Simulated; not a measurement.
## Ba2CdTe3 — ¹³⁵Ba nuclear quadrupole resonance

Cell: a measured structure from the Crystallography Open Database (COD), taken as it stands.

Space group Pnma (No. 62); a = 9.8405, b = 4.7502, c = 19.1008 Å.

| site | Wyckoff | site symmetry | x | y | z |
| --- | --- | --- | --- | --- | --- |
| Ba1 | 4c | .m. | 0.0732 | 0.2500 | 0.7865 |
| Ba5 | 4c | .m. | 0.2460 | 0.2500 | 0.0387 |
| Cd | 4c | .m. | 0.1300 | 0.2500 | 0.3647 |
| Te13 | 4c | .m. | 0.0115 | 0.2500 | 0.5969 |
| Te17 | 4c | .m. | 0.1933 | 0.2500 | 0.2211 |
| Te21 | 4c | .m. | 0.3866 | 0.2500 | 0.4286 |

One atom of each set is listed.

Method: Kohn–Sham DFT, PBE, plane waves and PAW, scalar-relativistic, 420 eV cutoff, Γ-centred 3×6×2 k-points, Fermi–Dirac smearing 0.02 eV.

¹³⁵Ba: I = 3/2, Q = 153.0 mb (year-2017 value). Static lattice, zero field.

(1) At which frequencies do the ¹³⁵Ba NQR lines lie?

(2) And for Ba-137 (I = 3/2, Q = 236.0 mb) on Ba1?

## Answers

(1) For I = 3/2 there is one line, ν = (|C_Q|/2)(1 + η²/3)^½.

```tsv
site	atoms	V_zz (10²¹ V/m²)	C_Q (MHz)	η	line frequencies (MHz)
Ba1	4	-3.37	-12.5	0.77	6.82
Ba5	4	-3.13	-11.6	0.37	5.93
```

(2) C_Q scales with Q to -19.2 MHz, with lines at 10.5 MHz.

Without spin–orbit coupling the gradients at and beside Te can be off by some per cent, at some sites by more.

Cost: the run behind this (24 atoms in its input) took 86 s of wall time on 4 threads of Arm Neoverse V2. The command was `dft run input.yaml --threads 4 --pin off --max-ram 8192MiB --backend cpu --events-out ev --progress --plain --runs-dir out`. The host was shared with other jobs. The program was a development build.
